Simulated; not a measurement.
# LaZn (P1): convergence with wavefunction cutoff

Aim: find how far wavefunction cutoff must go before the results for LaZn settle, at LDA. This setting moves, with any that are tied to it; all else stays.

All numbers are computed with an electronic-structure code; they aren't measurements. Logs are shortened: lines on timing, memory, paths and dates and some standing lists are left out, and cuts for length are marked.

## Step 1: The cell of the first run

The typed cell holds 2 atoms: a = 3.750 Å, b = 3.750 Å, c = 3.750 Å, α = 90.00°, β = 90.00°, γ = 90.00°.

The cell isn't the ideal one: atoms moved at random, drawn with an rms of 0.05 Å.

## Step 2: With wavefunction cutoff 400 eV

The input, input.yaml:

```yaml
crystal:
  lattice:
    - [3.75, 0.0, 0.0]
    - [0.0, 3.75, 0.0]
    - [0.0, 0.0, 3.75]
  atoms:
    - { symbol: La, position: [0.498481, 0.498612, 0.499152] }
    - { symbol: Zn, position: [-0.005929, 0.00485, -0.007537] }
hamiltonian:
  xc: lda
  pseudopotentials: { kind: paw, level: accurate }
kpoints:
  mp_grid: { grid: [5, 5, 5] }
scf:
  occupations: { method: methfessel_paxton, width: 0.1 }
output:
  forces: true
  stress: true
  eigenvalues: true
basis:
  ecutwfc: "400 eV"
```

Potentials or basis: built-in PAW earlier set.

Launch:

```
dft run input.yaml --threads 2 --pin off --max-ram 5632MiB --backend cpu --events-out ev --progress --plain --runs-dir out
```

The log of the run:

```text
Warning: basis.ecutwfc = 400 eV is below the records' recommended 800 eV, and the density's cutoff is lower with it unless basis.ecutrho_ratio is high enough to keep the records' density cutoff: compare with a run at a higher cutoff
Warning: RAYON_NUM_THREADS=2 ignored (pool sized by the plan → 2); use --threads N
Engine: dft, aarch64-unknown-linux-gnu
Pseudopotentials: kind: paw, level: accurate
Pseudopotential: La, paw, valence charge 11, recommended cutoff 640 eV (high), La.paw
Pseudopotential: Zn, paw, valence charge 20, recommended cutoff 800 eV (high), Zn.paw
Functional definition: SPW92
  exchange = slater_x
  correlation = pw_c
Crystal: 2 atoms, lattice volume = 52.734 Å³
Basis set: ecut = 400 eV, 949 PW (Γ)
Bands: 20, of which v1, the nominal top of the filled ones, is band 16 counted from 1 (15 counted from 0)
Symmetry: 1 space group operations
Space group: P1 (ITA 1), of the structure as read, at distance tolerance 3.8e-5 Å
k-points: 63 of 125 (time reversal used)
Non-local potential: La, projectors of the file, l = 0: 3, l = 1: 3, l = 2: 2, l = 3: 3
Non-local potential: Zn, projectors of the file, l = 0: 3, l = 1: 3, l = 2: 3, l = 3: 1
PAW form: soft (Blöchl's): semilocal exchange-correlation on the pseudo side does not see the compensation charge
PAW frozen core: La, regenerated for the run's functional, and the local potential with it (the file was generated under x = pbe(κ = 0.804, μ = 0.2195149727645171), c = pbe(β = 0.06672455060314922))
PAW frozen core: Zn, regenerated for the run's functional, and the local potential with it (the file was generated under x = pbe(κ = 0.804, μ = 0.2195149727645171), c = pbe(β = 0.06672455060314922))
PAW one-centre angular grid: La, 590 points (default); XC on 64 Gauss nodes
PAW one-centre angular grid: Zn, 590 points (default); XC on 64 Gauss nodes
Initial density: superposition of atomic densities (chi_scale 0.1, normalization cell, long waves kept (reshape's long-wave potential 0.00 eV rms))
Initial wavefunctions: pseudopotential atomic-orbital guess
Functional: x = slater, c = lda
SCF iter   1: F=—  HF=-13511.088063 eV  |F-HF|=—  |Δ(HF+E_count)|=         —  Δρ=1.55e-1  dr2=1.06e1  ethr=3.10e-3  ⟨swp⟩=3.5  Hψ=4730  notcnv=0
preconditioner: auto → Resta (q_TF=auto, 2.497 Å⁻¹)  ε∞=11.3  [insulator: Δε(μ)=0.145 eV  Ē_g=7.309 eV  σ=0.100 eV  W_gap=0.72  n_scr=18 (ndim 8)  ℏωp=23.4 eV  f_vac=0.000  D(μ)=0.70/eV (n_scr^D=0)  ε∞_Penn≈11.3]
SCF iter   2: F=—  HF=-13509.786132 eV  |F-HF|=—  |Δ(HF+E_count)|=    1.30e0  S|Δr|=    0.00e0  Δρ=1.06e-1  dr2=2.15e0  ethr=3.10e-3  ⟨swp⟩=3.9  Hψ=3922  notcnv=0
SCF iter   3: F=—  HF=-13508.945336 eV  |F-HF|=—  |Δ(HF+E_count)|=   8.41e-1  S|Δr|=    0.00e0  Δρ=2.35e-2  dr2=1.58e-1  ethr=3.10e-3  ⟨swp⟩=2.0  Hψ=3016  notcnv=0  defer=3
SCF iter   4: F=—  HF=-13508.929786 eV  |F-HF|=—  |Δ(HF+E_count)|=   1.56e-2  S|Δr|=    0.00e0  Δρ=6.60e-3  dr2=3.68e-2  ethr=5.08e-4  ⟨swp⟩=2.2  Hψ=3075  notcnv=0  defer=6
SCF iter   5: F=—  HF=-13508.919862 eV  |F-HF|=—  |Δ(HF+E_count)|=   9.92e-3  S|Δr|=    0.00e0  Δρ=3.40e-3  dr2=4.17e-3  ethr=1.19e-4  ⟨swp⟩=2.1  Hψ=1850  notcnv=0  defer=6
SCF iter   6: F=—  HF=-13508.918987 eV  |F-HF|=—  |Δ(HF+E_count)|=   8.75e-4  S|Δr|=    0.00e0  Δρ=1.11e-3  dr2=5.29e-4  ethr=1.34e-5  ⟨swp⟩=2.0  Hψ=2184  notcnv=0
SCF iter   7: F=—  HF=-13508.918849 eV  |F-HF|=—  |Δ(HF+E_count)|=   1.38e-4  S|Δr|=    0.00e0  Δρ=1.08e-4  dr2=5.61e-6  ethr=1.71e-6  ⟨swp⟩=2.0  Hψ=1742  notcnv=0
SCF iter   8: F=—  HF=-13508.918847 eV  |F-HF|=—  |Δ(HF+E_count)|=   1.34e-6  S|Δr|=    0.00e0  Δρ=8.54e-5  dr2=2.24e-6  ethr=1.81e-8  ⟨swp⟩=2.9  Hψ=2381  notcnv=0
SCF iter   9: F=—  HF=-13508.918847 eV  |F-HF|=—  |Δ(HF+E_count)|=   4.76e-7  S|Δr|=    0.00e0  Δρ=3.58e-5  dr2=4.40e-7  ethr=7.23e-9  ⟨swp⟩=2.0  Hψ=1581  notcnv=0
SCF iter  10: F=-13508.918847 eV  HF=-13508.918847 eV  |F-HF|=1.23e-8  |Δ(HF+E_count)|=   1.16e-7  S|Δr|=    0.00e0  Δρ=6.17e-6  dr2=1.22e-8  ethr=3.23e-10  ⟨swp⟩=7.1  Hψ=6355  notcnv=0
SCF 1 converged in 10 iterations: F = -13508.918847 eV  dr2 = 1.22e-8
SCF converged after 10 iterations
Stability not checked: this state was not tested for a lower state beside it, because cold or Methfessel-Paxton smearing, or corrected tetrahedra, fill the levels in a way that the test cannot read (fill_not_monotonic; see scf.lower_state_search)
Free energy (F): -13508.918847 eV
Harris-Foulkes:  -13508.918847 eV  (|F-HF|=1.23e-8)
Internal energy: -13508.915456 eV  (E = F + TS)
E sigma→0 (E₀):  -13508.917999 eV
Entropy (-TS):   -0.003391 eV (-1.695 meV/atom)
Fermi energy:    11.361895 eV
--- Per-component energies (eV) ---
  E_band       = -625.217879
  E_kinetic    = 791.514113
  E_local      = -7751.061113  (includes V_loc(G=0)·N_el)
  E_nonlocal   = 1125.821539
  E_hartree    = 3021.498048
  E_xc         = -287.073914
  E_vxc        = -345.252854  (∫ρ·V_xc dr)
  E_paw        = -6894.974475  (= ΣΔE_a)
  E_vpaw       = -489.225640  (= ΣTr[D̂ρ^β])
  E_aug_tail   = 0.001227  (compensation charges beyond the density's cutoff)
  E_ewald      = -3515.411914
  E_core_change = 0.771033  (= ΣΔE_core)
  E_smearing   = -0.003391  (= −TS)
  E_closure    = 0.000000  (closes the sum)
  Σ components = -13508.918847   (vs F -13508.918847, Δ=0.00e0)
--- Forces (eV/Å), atoms counted from 1 ---
  atom   1  La    -0.03239495     0.04581508    -0.04912405
  atom   2  Zn     0.03238705    -0.04580857     0.04911562
  max |Σ_I F_I| component: 8.42e-6 eV/Å
--- Stress (GPa, compression-positive) ---
       -4.620961      -0.013017       0.013965
       -0.013017      -4.620164      -0.019784
        0.013965      -0.019784      -4.619916
  P = ⅓ Tr σ = -4.6203 GPa (-46.203 kbar)
--- Band table (eV; the first three rows and the last of 63) ---
  k-point 0: bands = ["-114.0120", "-68.6526", "-68.6524", "-68.6523", "-21.5086", "-4.8020", "-4.8016", "-4.8014", "4.1364", "4.1365", "4.2531", "4.2536", "4.2536", "5.2828", "10.9237", "10.9242", "13.0424", "13.0430", "13.0433", "13.1717"]
  k-point 1: bands = ["-114.0209", "-68.6585", "-68.6583", "-68.6574", "-21.4853", "-5.1115", "-4.7759", "-4.7756", "4.1547", "4.1921", "4.2350", "4.2439", "4.2440", "5.8947", "11.0298", "11.0693", "12.7599", "12.9628", "12.9634", "13.0974"]
  k-point 2: bands = ["-114.0187", "-68.6587", "-68.6561", "-68.6560", "-21.4470", "-5.5660", "-4.7335", "-4.7332", "4.1696", "4.2495", "4.2584", "4.2647", "4.2648", "7.3626", "9.5164", "11.3616", "12.5851", "12.5861", "12.9474", "13.0177"]
  k-point 62: bands = ["-114.0151", "-68.6606", "-68.6546", "-68.6487", "-21.4025", "-5.4686", "-4.9900", "-4.9699", "4.1846", "4.2252", "4.2374", "4.2540", "4.2925", "7.5052", "10.3213", "10.9806", "12.4242", "12.7705", "13.0585", "13.1517"]
```

Run time: 4.7 s. Hardware: 2 threads of Arm Neoverse V2, shared host; peak memory 0.35 GiB.

Results:

| Property | Result |
| --- | --- |
| Free energy | -13508.9188 eV |
| Pressure | -4.6 GPa |
| Largest force | 0.075 eV/Å |
| Band gap on the k mesh | none (metal or under the smearing width) |

## Step 3: With wavefunction cutoff 500 eV

input.yaml, as its differences from that of step 2:

```diff
@@ -20,2 +20,2 @@
 basis:
-  ecutwfc: "400 eV"
+  ecutwfc: "500 eV"
```

Potentials or basis: built-in PAW earlier set.

Launch:

```
dft run input.yaml --threads 2 --pin off --max-ram 5632MiB --backend cpu --events-out ev --progress --plain --runs-dir out
```

Wall time 5.8 s (2 threads of Arm Neoverse V2, shared host); peak memory 0.38 GiB.

What came out:

```
Free energy            : -13510.6037 eV
Pressure               : -4.7 GPa
Largest force          : 0.074 eV/Å
Band gap on the k mesh : none (metal or under the smearing width)
```

## Step 4: With wavefunction cutoff 600 eV

input.yaml, as its differences from that of step 3:

```diff
@@ -20,2 +20,2 @@
 basis:
-  ecutwfc: "500 eV"
+  ecutwfc: "600 eV"
```

Launch:

```
dft run input.yaml --threads 2 --pin off --max-ram 5632MiB --backend cpu --events-out ev --progress --plain --runs-dir out
```

Wall time 6.5 s (2 threads of Arm Neoverse V2, shared host); peak memory 0.35 GiB.

Results:

- Free energy: -13510.6975 eV
- Pressure: -4.7 GPa
- Largest force: 0.074 eV/Å
- Band gap on the k mesh: none (metal or under the smearing width)

## Step 5: With wavefunction cutoff 700 eV

input.yaml, as its differences from that of step 4:

```diff
@@ -20,2 +20,2 @@
 basis:
-  ecutwfc: "600 eV"
+  ecutwfc: "700 eV"
```

Launch:

```
dft run input.yaml --threads 2 --pin off --max-ram 5632MiB --backend cpu --events-out ev --progress --plain --runs-dir out
```

Wall time 9 s (2 threads of Arm Neoverse V2, shared host); peak memory 0.38 GiB.

Results:

| Quantity | Value |
| --- | --- |
| Free energy | -13510.7003 eV |
| Pressure | -4.7 GPa |
| Largest force | 0.074 eV/Å |
| Band gap on the k mesh | none (metal or under the smearing width) |

## Step 6: With wavefunction cutoff 850 eV

input.yaml, as its differences from that of step 5:

```diff
@@ -20,2 +20,2 @@
 basis:
-  ecutwfc: "700 eV"
+  ecutwfc: "850 eV"
```

Potentials or basis: built-in PAW earlier set.

Launch:

```
dft run input.yaml --threads 2 --pin off --max-ram 5632MiB --backend cpu --events-out ev --progress --plain --runs-dir out
```

Wall time 12 s (2 threads of Arm Neoverse V2, shared host); peak memory 0.42 GiB.

The run converged. Its results:

```yaml
Free_energy: -13510.7009 eV
Pressure: -4.7 GPa
Largest_force: 0.074 eV/Å
Band_gap_on_the_k_mesh: none (metal or under the smearing width)
```

## Step 7: With wavefunction cutoff 1000 eV

input.yaml, as its differences from that of step 6:

```diff
@@ -20,2 +20,2 @@
 basis:
-  ecutwfc: "850 eV"
+  ecutwfc: "1000 eV"
```

Launch:

```
dft run input.yaml --threads 2 --pin off --max-ram 5632MiB --backend cpu --events-out ev --progress --plain --runs-dir out
```

Wall time 15 s (2 threads of Arm Neoverse V2, shared host); peak memory 0.47 GiB.

It converged, with:

* Free energy: -13510.7015 eV
* Pressure: -4.7 GPa
* Largest force: 0.074 eV/Å
* Band gap on the k mesh: none (metal or under the smearing width)

## Step 8: With wavefunction cutoff 1200 eV

input.yaml, as its differences from that of step 7:

```diff
@@ -20,2 +20,2 @@
 basis:
-  ecutwfc: "1000 eV"
+  ecutwfc: "1200 eV"
```

Launch:

```
dft run input.yaml --threads 2 --pin off --max-ram 5632MiB --backend cpu --events-out ev --progress --plain --runs-dir out
```

Run time: 18 s. Hardware: 2 threads of Arm Neoverse V2, shared host; peak memory 0.55 GiB.

The run converged. Its results:

| Item | Value |
| --- | --- |
| Free energy | -13510.7017 eV |
| Pressure | -4.7 GPa |
| Largest force | 0.074 eV/Å |
| Band gap on the k mesh | none (metal or under the smearing width) |

## Step 9: With wavefunction cutoff 1400 eV

input.yaml, as its differences from that of step 8:

```diff
@@ -20,2 +20,2 @@
 basis:
-  ecutwfc: "1200 eV"
+  ecutwfc: "1400 eV"
```

Potentials or basis: built-in PAW earlier set.

Launch:

```
dft run input.yaml --threads 2 --pin off --max-ram 5632MiB --backend cpu --events-out ev --progress --plain --runs-dir out
```

Wall time 22 s (2 threads of Arm Neoverse V2, shared host); peak memory 0.63 GiB.

The run converged. Its results:

| Quantity | Value |
| --- | --- |
| Free energy | -13510.7017 eV |
| Pressure | -4.7 GPa |
| Largest force | 0.074 eV/Å |
| Band gap on the k mesh | none (metal or under the smearing width) |

## Step 10: With wavefunction cutoff 1700 eV

input.yaml, as its differences from that of step 9:

```diff
@@ -20,2 +20,2 @@
 basis:
-  ecutwfc: "1400 eV"
+  ecutwfc: "1700 eV"
```

Launch:

```
dft run input.yaml --threads 2 --pin off --max-ram 5632MiB --backend cpu --events-out ev --progress --plain --runs-dir out
```

Run time: 32 s. Hardware: 2 threads of Arm Neoverse V2, shared host; peak memory 0.77 GiB.

Results (log left out):

```yaml
Free_energy: -13510.7018 eV
Pressure: -4.7 GPa
Largest_force: 0.074 eV/Å
Band_gap_on_the_k_mesh: none (metal or under the smearing width)
```

## Step 11: Summary

| wavefunction cutoff | energy less the tightest run, at zero smearing (meV/atom) | pressure (GPa) | SCF cycles | CPU time (s) | peak memory (GiB) |
| --- | --- | --- | --- | --- | --- |
| 400 eV | 891.49 | -4.62 | 10 | 9.2 | 0.35 |
| 500 eV | 49.01 | -4.69 | 9 | 11 | 0.38 |
| 600 eV | 2.11 | -4.70 | 9 | 13 | 0.35 |
| 700 eV | 0.75 | -4.70 | 9 | 18 | 0.38 |
| 850 eV | 0.45 | -4.70 | 9 | 23 | 0.42 |
| 1000 eV | 0.15 | -4.70 | 9 | 30 | 0.47 |
| 1200 eV | 0.03 | -4.70 | 9 | 36 | 0.55 |
| 1400 eV | 0.02 | -4.70 | 9 | 44 | 0.63 |
| 1700 eV | 0.00 | -4.70 | 9 | 64 | 0.77 |

Against the tightest run, the energy stays within 1 meV/atom from 700 eV on; the pressure stays within 0.1 GPa from 400 eV on. The tightest run that finished is the yardstick and may itself not be fully converged.

Caveats: the PAW data sets come from PBE, with cores solved anew for the run's functional, which leaves a small shift of forces and pressure.
